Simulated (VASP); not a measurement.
# GaP (F-43m) in VASP: a series of runs

The runs below take GaP through equation of state, relaxation of the atoms, density of states, with r2SCAN, PBE, r2SCAN+rVV10.

Program: VASP 6.6.1. These are calculated values, not measurements. Logs are shortened: lines on timing, memory, paths and dates and some standing lists are left out, and cuts for length are marked.

**Experimental background.**

“Phosphorous dimerization in GaP at high pressure”, 2017, arxiv:1709.06667 reports, for a bulk crystal of GaP: bulk modulus 87.5 ± 0.6 GPa.

The runs below are set against these values where they give the same quantity.

### 1 The structure

The structure is cubic, space group F-43m (No. 216). Conventional cell: a = 5.451 Å, b = 5.451 Å, c = 5.451 Å, α = 90.00°, β = 90.00°, γ = 90.00°. Ga (site symmetry -43m) has 4 P at 2.36 Å as nearest neighbours. P (site symmetry -43m) is surrounded by 4 Ga at 2.36 Å.

### 2 Equation of state, r2SCAN

Potentials or basis: VASP PAW PBE potentials, release 64 (Ga_d, P).

This step only gathers the single runs of the series.

Results:

| Quantity | Value |
| --- | --- |
| Equilibrium volume | 20.24 Å³/atom |
| Bulk modulus | 88 GPa |
| Pressure derivative of the bulk modulus | 4.3 |

Energy against volume, from the lowest point:
| volume (Å³/atom) | energy (meV/atom) |
| --- | --- |
| 19.026 | 22.46 |
| 19.431 | 9.66 |
| 19.836 | 2.40 |
| 20.240 | 0.00 |
| 20.645 | 2.20 |
| 21.050 | 8.38 |
| 21.455 | 18.13 |

Caveat: the PAW data sets were made with another functional, which shifts forces and pressure a little.

### 3 Relaxation of the atoms, PBE, 19.43 Å³/atom (strain = -0.04)

Input file INCAR:

```
ALGO = Fast ; EDIFF = 1E-7
EDIFFG = -0.01 ; ENCUT = 520
GGA = PE ; IBRION = 2
ISIF = 2 ; ISMEAR = -1
LASPH = True ; LCHARG = False
LREAL = False ; LWAVE = False
NELM = 60 ; NSW = 60
PREC = Accurate ; SIGMA = 0.05
```

Input file KPOINTS:

```
k-points
0
Gamma
  8 8 8
```

Input file POSCAR:

```
GaP
1.0
    0.0000000000      2.7252500000      2.7252500000
    2.6162400000      0.0000000000      2.7252500000
    2.6162400000      2.7252500000      0.0000000000
Ga P
1 1
Direct
    0.0000000000      0.0000000000      0.0000000000
    0.7500000000      0.7500000000      0.7500000000
```

Potentials or basis: VASP PAW PBE potentials, release 64 (Ga_d, P).

The run is started by

```bash
cat potpaw_PBE.64/Ga_d/POTCAR potpaw_PBE.64/P/POTCAR > POTCAR
mpirun -np 1 vasp_std > vasp.out
```

Wall time 50 s (1 thread of Intel Xeon Platinum 8259CL at 2.50GHz (Skylake/Cascade Lake), shared host); peak memory 0.17 GiB.

It converged, with:

- Free energy: -9.0626 eV
- Pressure after relaxing: 6.3 GPa
- Band gap on the k mesh: 1.18 eV, indirect (least direct gap 2.01 eV)

Caveat: the relaxation stopped at its first step, so nothing moved.

### 4 Relaxation of the atoms, PBE, 19.84 Å³/atom (strain = -0.02)

INCAR is that of step 3.

KPOINTS is that of step 3.

Input file POSCAR:

```
GaP
1.0
    0.0000000000      2.7252500000      2.7252500000
    2.6707450000      0.0000000000      2.7252500000
    2.6707450000      2.7252500000      0.0000000000
Ga P
1 1
Direct
    0.0000000000      0.0000000000      0.0000000000
    0.7500000000      0.7500000000      0.7500000000
```

The run is started by

```bash
cat potpaw_PBE.64/Ga_d/POTCAR potpaw_PBE.64/P/POTCAR > POTCAR
mpirun -np 1 vasp_std > vasp.out
```

Wall time 50 s (1 thread of Intel Xeon Platinum 8259CL at 2.50GHz (Skylake/Cascade Lake), shared host); peak memory 0.17 GiB.

It converged, with:

```
Free energy             : -9.0966 eV
Pressure after relaxing : 4.3 GPa
Band gap on the k mesh  : 1.41 eV, indirect (least direct gap 1.92 eV)
```

Caveat: the relaxation stopped at its first step, so nothing moved.

### 5 Density of states, r2SCAN+rVV10 (cell strained at random at fixed volume)

Input file run.py:

```python
from ase.calculators.vasp import Vasp
from ase.dft.dos import DOS
from ase.io import read

atoms = read('GaP.cif')
calc = Vasp(
    directory='calc',
    xc='r2scan+rvv10',
    pp='PBE',
    setups='recommended',
    prec='Accurate',
    encut=520,
    ediff=1e-06,
    ismear=0,
    sigma=0.05,
    lreal=False,
    lasph=True,
    nelm=80,
    algo='Normal',
    isif=2,
    lwave=False,
    lcharg=False,
    lmixtau=True,
    lorbit=10,
    kpts=[8, 9, 9],
    gamma=True,
    nbands=16,
)
atoms.calc = calc

print('energy (eV):', atoms.get_potential_energy())
print('free energy (eV):', atoms.get_potential_energy(force_consistent=True))
print('forces (eV/A):')
print(atoms.get_forces())
print('stress (eV/A^3, Voigt):', atoms.get_stress())
print('Fermi level (eV):', calc.get_fermi_level())
dos = DOS(calc, width=0.1, window=(-10, 10), npts=201)
print('E - E_F (eV), DOS (1/eV)')
for e, g in zip(dos.get_energies(), dos.get_dos()):
    print(f'{e:8.3f} {g:10.4f}')
```

Input file GaP.cif:

```cif
data_GaP
_cell_length_a 3.94554811
_cell_length_b 3.80597119
_cell_length_c 3.79139012
_cell_angle_alpha 60.32248906
_cell_angle_beta 60.12315031
_cell_angle_gamma 60.28736131
_space_group_name_H-M_alt 'P1'
_space_group_name_Hall 'P 1'
_space_group_IT_number 1
loop_
_space_group_symop_operation_xyz
'x,y,z'
loop_
_atom_site_label
_atom_site_type_symbol
_atom_site_symmetry_multiplicity
_atom_site_Wyckoff_symbol
_atom_site_fract_x
_atom_site_fract_y
_atom_site_fract_z
_atom_site_occupancy
Ga1 Ga 1 a 0.0000000000 0.0000000000 0.0000000000 1
P1 P 1 a 0.7500000000 0.7500000000 0.7500000000 1
```

Potentials or basis: VASP PAW PBE potentials, release 64 (Ga_d, P).

The run is started by

```bash
python run.py
```

The program printed:

```text
<dir> UserWarning: vdW has been enabled, however no location for the vdw_kernel.bindat file has been specified. Set ASE_VASP_VDW environment variable to copy the vdW kernel.
  warnings.warn(
energy (eV): -20.92254996
free energy (eV): -20.92254996
forces (eV/A):
[[ 0.19431923 -0.1528458  -0.17262889]
 [-0.19431923  0.1528458   0.17262889]]
stress (eV/A^3, Voigt): [ 0.02541375 -0.00306303 -0.01261916  0.00262253 -0.00991251 -0.0141203 ]
Fermi level (eV): 4.8279572
E - E_F (eV), DOS (1/eV)
 -10.000     0.0026
  -9.900     0.0000
  -9.800     0.0000
  -9.700     0.0000
  -9.600     0.0000
  -9.500     0.0000
[... 193 lines left out ...]
   9.900     0.9887
  10.000     1.0623
```

INCAR:

```text
ENCUT = 520.000000
SIGMA = 0.050000
BPARAM = 11.950000
CPARAM = 0.009300
EDIFF = 1.00e-06
ALGO = Normal
METAGGA = R2SCAN
PREC = Accurate
ISIF = 2
ISMEAR = 0
LORBIT = 10
NBANDS = 16
NELM = 80
LASPH = .TRUE.
LCHARG = .FALSE.
LUSE_VDW = .TRUE.
LWAVE = .FALSE.
LMIXTAU = .TRUE.
LREAL = .FALSE.
```

Run time: 12 min. Hardware: 1 thread of Intel Xeon Platinum 8488C (Sapphire Rapids), shared host; peak memory 0.43 GiB.

Results:

```yaml
Free_energy: -20.9225 eV
Pressure: -0.5 GPa
Largest_force: 0.302 eV/Å
Band_gap_on_the_k_mesh: 1.52 eV, indirect (least direct gap 2.12 eV)
Valence_electrons_inside_the_program's_atomic_spheres: Ga 11.70; P 2.55
```

Forces in eV/Å, atoms in the order of the input:
```
Ga   0.194 -0.153 -0.173
P   -0.194  0.153  0.173
```

States per cell in windows of 1 eV (zero at the valence-band top; states under -8 eV left out):
```csv
from (eV),total,P2_p,Ga1_p,Ga1_s,Ga1_d,P2_s,P2_d
-8.0,0.00,0.00,0.00,0.00,0.00,0.00,0.00
-7.0,1.16,0.17,0.04,0.39,0.01,0.05,0.00
-6.0,0.37,0.06,0.02,0.09,0.01,0.03,0.00
-5.0,0.36,0.07,0.04,0.05,0.01,0.03,0.00
-4.0,1.14,0.28,0.18,0.04,0.02,0.02,0.00
-3.0,1.45,0.41,0.25,0.03,0.03,0.02,0.00
-2.0,1.11,0.36,0.18,0.01,0.04,0.01,0.00
-1.0,0.40,0.15,0.06,0.00,0.02,0.00,0.00
0.0,0.00,0.00,0.00,0.00,0.00,0.00,0.00
1.0,0.08,0.00,0.01,0.01,0.00,0.01,0.00
2.0,0.77,0.06,0.07,0.12,0.03,0.05,0.00
3.0,1.33,0.15,0.11,0.20,0.06,0.07,0.00
4.0,1.30,0.12,0.23,0.07,0.05,0.05,0.00
5.0,1.47,0.18,0.26,0.06,0.07,0.02,0.00
6.0,1.07,0.13,0.20,0.03,0.05,0.03,0.00
7.0,0.67,0.08,0.13,0.01,0.04,0.01,0.00
```

Caveat: the PAW data sets were made with another functional, which shifts forces and pressure a little; an odd mesh through Γ misses points on the zone boundary, where band edges often lie.

### 6 For comparison

An earlier run on the cell as given: functional PBE; potentials or basis VASP PAW PBE potentials, release 64 (Ga_d, P); cutoff 520 eV; k mesh 8 × 8 × 8; occupations fermi-dirac, width 0.05 eV; no spin polarisation.

* Pressure: 2.5 GPa
* Band gap on the k mesh: 1.64 eV, indirect (least direct gap 1.83 eV)

### 7 The runs side by side

```csv
task,level,cell,k mesh,smearing,gap on the mesh (eV),pressure (GPa)
equation of state,r2SCAN,as given,8 × 8 × 8,fermi-dirac 0.05 eV,-,-
density of states,r2SCAN+rVV10,cell strained at random at fixed volume,8 × 9 × 9,gaussian 0.05 eV,1.52,-0.5
single point,PBE,as given,8 × 8 × 8,fermi-dirac 0.05 eV,1.64,2.5
```

Alike in all rows: potentials or basis VASP PAW PBE potentials, release 64 (Ga_d, P); no spin polarisation; cutoff (eV) 520.

Caveats: the PAW data sets were made with another functional, which shifts forces and pressure a little (some runs); an odd mesh through Γ misses points on the zone boundary, where band edges often lie (some runs).

Total energies depend on the potentials used, so only differences within one code and one set of settings carry meaning.

### 8 Against experiment

Step 2. Measured bulk modulus of GaP: 87.5 GPa (“Phosphorous dimerization in GaP at high pressure”, 2017, arxiv:1709.06667). This calculation gives 88 GPa (+0.9 %). The fit is for a static lattice scaled at fixed shape and fixed fractional positions.
